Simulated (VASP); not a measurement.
Crystal: NaVS2.

```
CELL_PARAMETERS angstrom
3.55034 0.07026 0.01470
-1.71432 3.19932 0.04031
0.02770 0.10371 6.66810
ATOMIC_POSITIONS crystal
Na 0.98367 0.01405 0.48799
V 0.07869 0.02974 0.00947
S 0.62375 0.32287 0.81177
S 0.31389 0.63334 0.19078
```

The cell comes from a database or a generator and needn't be the stable form of this composition.

The cell isn't the ideal one: all atoms moved at random, sigma 0.1 Å a component, cell strained at random, sigma 0.03.

* Program: VASP 6.6.1
* Task: relaxation of cell and atoms
* Functional: PBE
* Potentials or basis: VASP PAW PBE potentials, release 64 (Na_pv, V_sv, S)
* Cutoff: 600 eV
* k mesh: 6 × 6 × 3
* Occupations: gaussian, width 0.05 eV
* Spin: collinear spin, ferromagnetic start
* Starting moments: [0.0, 2.0, 0.0, 0.0] μB

At the start: pressure 3.0 GPa; volume 19.13 Å³/atom.

Where does the relaxation end?

Over 18 steps the energy falls by 134.6 meV/atom and the volume is 18.31 Å³/atom (-4.3 %); space group C2/m (No. 12, to 0.05 Å); moment 2.00 μB per cell.

The path:
```csv
step,energy change (eV),largest force (eV/Å),pressure (GPa),volume (Å³)
1,0.0000,2.4662,3.03,76.53
2,-0.2922,1.0490,-4.61,80.54
3,-0.2998,1.0854,-3.69,79.83
4,-0.4628,0.6370,-1.57,75.81
5,-0.5028,0.2555,0.81,72.86
6,-0.5240,0.1714,0.20,73.09
7,-0.5252,0.2175,0.06,73.16
8,-0.5306,0.1256,0.00,73.26
9,-0.5321,0.1477,-0.04,73.36
10,-0.5345,0.0755,-0.02,73.33
11,-0.5351,0.0689,0.00,73.32
12,-0.5365,0.0616,-0.05,73.31
13,-0.5372,0.0653,-0.14,73.31
14,-0.5380,0.0320,0.21,73.02
15,-0.5380,0.0330,0.18,73.03
16,-0.5384,0.0289,-0.06,73.26
17,-0.5384,0.0286,-0.04,73.26
18,-0.5385,0.0070,0.01,73.24
```

Final structure:
```
CELL_PARAMETERS angstrom
3.49578 0.00266 -0.00185
-1.74871 3.14175 0.00252
0.00228 0.01139 6.66543
ATOMIC_POSITIONS crystal
Na 0.99980 0.00031 0.50016
V 0.00012 0.99994 0.99993
S 0.67069 0.34116 0.79792
S 0.32938 0.65859 0.20199
```

Cost: the PBE cell relaxation behind this (4 atoms in its input) took 41 min of wall time on one MPI rank of AMD EPYC 7R43 (Zen 3). The command was `mpirun -np 1 vasp_std > vasp.out`. The host was shared, so the time is rough.
